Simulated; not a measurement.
The cell is CaMg₂Bi₂ (P-3m1) from a database structure; cell and atoms were relaxed with r2SCAN. Space group P-3m1 (No. 164), trigonal; a = 4.752 Å, c = 7.700 Å in the conventional setting, 30.12 Å³ an atom. Ca is surrounded by 6 Bi at 3.32 Å; Mg is surrounded by 4 Bi at 2.92–2.97 Å; Bi is surrounded by 4 Mg at 2.92–2.97 Å and 3 Ca at 3.32 Å.

```cif
data_structure
_symmetry_space_group_name_H-M 'P-3m1'
_symmetry_Int_Tables_number 164
_cell_length_a 4.7522
_cell_length_b 4.7522
_cell_length_c 7.6999
_cell_angle_alpha 90.000
_cell_angle_beta 90.000
_cell_angle_gamma 120.000
_cell_volume 150.59
loop_
_atom_site_label
_atom_site_type_symbol
_atom_site_symmetry_multiplicity
_atom_site_Wyckoff_symbol
_atom_site_fract_x
_atom_site_fract_y
_atom_site_fract_z
_atom_site_occupancy
Ca1 Ca 1 a 0.00000 0.00000 0.00000 1
Mg1 Mg 2 d 0.66667 0.33333 0.37172 1
Bi1 Bi 2 d 0.33333 0.66667 0.24205 1
```

4 runs of a plane-wave code on this cell differ in the functional (and in the settings that go with it). Levels are in eV from each run's valence top; v1 is the last filled band, c1 the first empty one.

Run A, mean stress +0.8 GPa (compression positive):
```
point     v4     v3     v2     v1    c1    c2
    Γ  -1.18  -0.09  -0.09   0.00  0.52  0.90
    M  -2.61  -1.88  -1.78  -1.13  0.71  2.15
    K  -3.37  -2.11  -2.11  -1.95  1.56  2.72
    A  -0.87  -0.87  -0.60  -0.60  1.03  1.64
```

Run B, mean stress -2.1 GPa (compression positive):
```
point     v4     v3     v2     v1    c1    c2
    Γ  -1.18  -0.09  -0.09   0.00  0.43  0.85
    M  -2.59  -1.88  -1.77  -1.13  0.68  2.12
    K  -3.36  -2.10  -2.10  -1.93  1.54  2.66
    A  -0.88  -0.88  -0.59  -0.59  0.95  1.62
```

Run C, mean stress 0.0 GPa (compression positive):
```
point     v4     v3     v2     v1    c1    c2
    Γ  -1.30  -0.09  -0.09   0.00  1.62  2.01
    M  -2.98  -2.06  -2.02  -1.23  1.81  3.30
    K  -3.82  -2.38  -2.38  -2.24  2.65  4.25
    A  -0.93  -0.93  -0.66  -0.66  2.21  2.74
```

Run D, mean stress 0.0 GPa (compression positive):
```
point     v4     v3     v2     v1    c1    c2
    Γ  -1.26  -0.11  -0.11   0.00  1.07  1.42
    M  -2.89  -2.00  -1.97  -1.20  1.21  2.69
    K  -3.70  -2.31  -2.31  -2.16  2.04  3.59
    A  -0.90  -0.90  -0.65  -0.65  1.62  2.16
```

Question: Match the runs to LDA, PBE, HSE06, PBE0.

Answer: A is PBE, B is LDA, C is PBE0, D is HSE06. In order of the gap: LDA 0.43, PBE 0.52, HSE06 1.07, PBE0 1.62 eV.

No spin polarisation and no zero-point or thermal motion.

Spin-orbit coupling is left out; in compounds of Pb, Bi, Tl or Hg it can lower a gap by up to about 1 eV, split its edges or invert the bands.

The stress of a hybrid is loosely converged in these runs.

The meshes of the hybrids are coarse, so their gaps aren't converged to the digits shown.

Wall time of the runs with 5 atoms in the input: LDA single point, 4.1 s on 2 threads; PBE band structure, 7 s on 2 threads; PBE relaxation, 9.2 s on 2 threads; r2SCAN relaxation, 23 s on 2 threads; HSE06 single point, 92 s on one NVIDIA H100 GPU, with 2 threads; PBE0 single point, 1.7 min on one NVIDIA H100 GPU, with 2 threads. They ran on 2 threads of AMD EPYC 7R13 (Zen 3), plus one NVIDIA H100 GPU for 2 of the runs. The times give a sense of scale, and aren't a controlled comparison. The hosts were shared, so the times are rough. The program was a development build.
